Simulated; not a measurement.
Structure: an 18-atom cell of ZnO₆I₂ (P2_1) from a materials database, at its r2SCAN minimum. It is monoclinic, P2_1 (No. 4); conventional cell a = 5.494 Å, b = 5.173 Å, c = 9.419 Å, β = 90.5°, 14.87 Å³ an atom. Around Zn lie 6 O at 2.05–2.15 Å; around I lie 3 O at 1.82–1.83 Å; around I lie 3 O at 1.82 Å; around O lie 1 I at 1.82 Å and 1 Zn at 2.15 Å; around O lie 1 I at 1.82 Å and 1 Zn at 2.05 Å; around O lie 1 I at 1.82 Å and 1 Zn at 2.11 Å; around O lie 1 I at 1.82 Å and 1 Zn at 2.08 Å; around O lie 1 I at 1.83 Å and 1 Zn at 2.06 Å (further sites aren't listed).

```cif
data_structure
_symmetry_space_group_name_H-M 'P2_1'
_symmetry_Int_Tables_number 4
_cell_length_a 5.4943
_cell_length_b 5.1732
_cell_length_c 9.4187
_cell_angle_alpha 90.000
_cell_angle_beta 90.464
_cell_angle_gamma 90.000
_cell_volume 267.70
loop_
_atom_site_label
_atom_site_type_symbol
_atom_site_symmetry_multiplicity
_atom_site_Wyckoff_symbol
_atom_site_fract_x
_atom_site_fract_y
_atom_site_fract_z
_atom_site_occupancy
Zn1 Zn 2 a 0.76884 0.07833 0.25502 1
I1 I 2 a 0.73697 0.51136 0.93317 1
I2 I 2 a 0.73018 0.99215 0.60046 1
O1 O 2 a 0.55338 0.30975 0.39641 1
O2 O 2 a 0.15071 0.36829 0.56601 1
O3 O 2 a 0.09272 0.29465 0.27617 1
O4 O 2 a 0.33802 0.80039 0.91885 1
O5 O 2 a 0.47047 0.86087 0.19472 1
O6 O 2 a 0.98728 0.84721 0.12486 1
```

4 runs of a plane-wave code on this cell differ in the functional (and in the settings that go with it). Levels are in eV from each run's valence top; v1 is the last filled band, c1 the first empty one.

Run A, mean stress +5.3 GPa (compression positive):

| point | v4 | v3 | v2 | v1 | c1 | c2 |
| --- | --- | --- | --- | --- | --- | --- |
| Γ | -0.50 | -0.30 | -0.24 | -0.10 | 3.72 | 3.92 |
| Z | -0.45 | -0.45 | -0.26 | -0.26 | 3.54 | 3.54 |
| D | -0.41 | -0.41 | -0.15 | -0.15 | 3.63 | 3.63 |
| B | -0.35 | -0.29 | -0.20 | -0.09 | 3.86 | 3.94 |
| A | -0.37 | -0.33 | -0.24 | -0.16 | 3.61 | 3.68 |
| E | -0.40 | -0.40 | -0.25 | -0.25 | 4.14 | 4.14 |

Run B, mean stress -1.3 GPa (compression positive):

| point | v4 | v3 | v2 | v1 | c1 | c2 |
| --- | --- | --- | --- | --- | --- | --- |
| Γ | -0.65 | -0.25 | -0.21 | -0.05 | 5.92 | 6.16 |
| Z | -0.51 | -0.51 | -0.23 | -0.23 | 5.75 | 5.75 |
| D | -0.43 | -0.43 | -0.15 | -0.15 | 5.84 | 5.84 |
| B | -0.39 | -0.36 | -0.12 | -0.02 | 6.09 | 6.22 |
| A | -0.37 | -0.36 | -0.18 | -0.15 | 5.80 | 5.86 |
| E | -0.51 | -0.51 | -0.29 | -0.29 | 6.40 | 6.40 |

Run C, mean stress 0.0 GPa (compression positive):

| point | v4 | v3 | v2 | v1 | c1 | c2 |
| --- | --- | --- | --- | --- | --- | --- |
| Γ | -0.54 | -0.29 | -0.25 | -0.10 | 4.13 | 4.34 |
| Z | -0.47 | -0.47 | -0.27 | -0.27 | 3.95 | 3.95 |
| D | -0.43 | -0.43 | -0.16 | -0.16 | 4.04 | 4.04 |
| B | -0.38 | -0.32 | -0.19 | -0.09 | 4.28 | 4.38 |
| A | -0.39 | -0.34 | -0.25 | -0.16 | 4.01 | 4.07 |
| E | -0.43 | -0.43 | -0.26 | -0.26 | 4.56 | 4.56 |

Run D, mean stress -1.2 GPa (compression positive):

| point | v4 | v3 | v2 | v1 | c1 | c2 |
| --- | --- | --- | --- | --- | --- | --- |
| Γ | -0.64 | -0.25 | -0.21 | -0.05 | 5.16 | 5.41 |
| Z | -0.50 | -0.50 | -0.23 | -0.23 | 4.99 | 4.99 |
| D | -0.43 | -0.43 | -0.15 | -0.15 | 5.09 | 5.09 |
| B | -0.38 | -0.35 | -0.11 | -0.02 | 5.33 | 5.46 |
| A | -0.37 | -0.36 | -0.18 | -0.15 | 5.05 | 5.11 |
| E | -0.50 | -0.50 | -0.29 | -0.29 | 5.64 | 5.64 |

Q: Match the runs to PBE, r2SCAN, HSE06, PBE0.

A: A is PBE, B is PBE0, C is r2SCAN, D is HSE06. In order of the gap: PBE 3.32, r2SCAN 3.71, HSE06 4.74, PBE0 5.49 eV. The stress vanishes for r2SCAN, which relaxed the cell.

The values are computed, spin-unpolarised, and not measurements.

Spin-orbit coupling is left out, which matters wherever the heavy atoms make up the band edges.

The program warns that its thresholds are loose for a hybrid's stress.

The meshes of the hybrids are coarse, so their gaps aren't converged to the digits shown.

Wall times with 18 atoms in the input: PBE band structure, 17 s; r2SCAN single point, 41 s; r2SCAN relaxation, 66 s; PBE relaxation, 80 s; HSE06 single point, 3.3 min; PBE0 single point, 4.1 min. They ran on one NVIDIA H100 GPU, with 2 threads of AMD EPYC 7R13 (Zen 3). This isn't a like-for-like benchmark. The hosts were shared with other jobs. The program was a development build.
